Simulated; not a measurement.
YSi2:

```
CELL_PARAMETERS angstrom
2.80695 -2.80575 0.00000
2.80695 2.80575 0.00000
-2.70330 0.00000 7.31417
ATOMIC_POSITIONS crystal
Y 0.37446 0.62554 0.25000
Y 0.62554 0.37446 0.75000
Si 0.79141 0.04300 0.08513
Si 0.20859 0.95700 0.91487
Si 0.95700 0.20859 0.41487
Si 0.04300 0.79141 0.58513
```

The cell comes from a database or a generator and needn't be the stable form of this composition.

| Quantity | Value |
| --- | --- |
| Program | unnamed code |
| Task | single point |
| Functional | PBE |
| Potentials or basis | built-in PAW |
| Cutoff | 420 eV (not typed: the program's choice for these potentials) |
| k mesh | 7 × 7 × 4 |
| Occupations | fermi-dirac, width 0.05 eV |
| Spin | no spin polarisation |

On this cell: pressure 0.6 GPa; largest force 0.107 eV/Å; band gap on the k mesh none (metal or under the smearing width).

The same run follows on a disturbed copy (atoms moved at random, drawn with an rms of 0.05 Å):

```
Y Si
1.0
     2.80695   -2.80575    0.00000
     2.80695    2.80575    0.00000
    -2.70330    0.00000    7.31417
Y Si
2 4
Direct
  0.36748 0.63045 0.25029
  0.62517 0.38206 0.75531
  0.79340 0.03680 0.08053
  0.21828 0.96239 0.92005
  0.96357 0.20501 0.41213
  0.04963 0.78412 0.57596
```

Task: What changes?

Result: The energy (extrapolated to zero smearing) moves by +12.7 meV/atom; pressure 0.9 GPa; largest force 0.761 eV/Å; band gap on the k mesh none (metal or under the smearing width).

Forces on the atoms (eV/Å):
```
Y    0.149 -0.426 -0.082
Y    0.124 -0.247 -0.201
Si   0.064  0.080  0.492
Si  -0.082  0.177 -0.699
Si  -0.097  0.209 -0.226
Si  -0.158  0.207  0.715
```

Stress tensor (GPa, compression positive):
```
 0.99 -0.21 -0.21
-0.21  1.24  0.03
-0.21  0.03  0.58
```

Of two timed runs behind this (PBE single point; inputs of 6 atoms), the shorter took 7.8 s of wall time and the longer 9.5 s, on 2 threads of Intel Xeon at 2.8 GHz (Skylake/Cascade Lake). Launch command: `dft run input.yaml --threads 2 --pin off --max-ram 5120MiB --backend cpu --events-out ev --progress --plain --runs-dir out`. The hosts were shared, so the times are rough. The program was a development build.
